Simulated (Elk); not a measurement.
**HfB: equation of state with PBEsol**

Crystal: HfB.

```xyz
2
Lattice="0.0000 2.3100 2.3100 2.3100 0.0000 2.3100 2.3100 2.3100 0.0000" Properties=species:S:1:pos:R:3 pbc="T T T"
Hf    2.3100    2.3100    2.3100
B     0.0000    0.0000    0.0000
```

```yaml
Program: Elk 11.2.3 (patched build)
Task: equation of state
Functional: PBEsol
Potentials_or_basis: APW+lo converged
rgkmax: 10
k_mesh: 10 × 10 × 10
Occupations: fermi-dirac, width 0.05 eV
Spin: no spin polarisation
Muffin-tin_radii: Hf 2.48, B 1.59 bohr
gmaxvr: 20
lmaxapw: 10
lmaxo: 8
nrmtscf: 1.5
nxlo: 2
lorbcnd: yes
nempty: 8
epspot: 1e-06
epsengy: 1e-05
maxscl: 120
tforce: yes
```

- Equilibrium volume: 13.72 Å³/atom (rough: see the caveat)
- Bulk modulus: 177 GPa (rough)

Energy against volume, from the lowest point:
```
volume (Å³/atom)  energy (meV/atom)
          11.587             221.86
          11.833             163.30
          12.080             114.44
          12.326              74.40
          12.573              42.43
          12.819              17.84
          13.066               0.00
```

All runs of the series together: 6.3 min on 2 threads of Arm Neoverse V2, on a shared host.

Caveat: the minimum lies near or beyond the end of the volumes run. Spin-orbit coupling is left out, which matters for the levels of Hf.
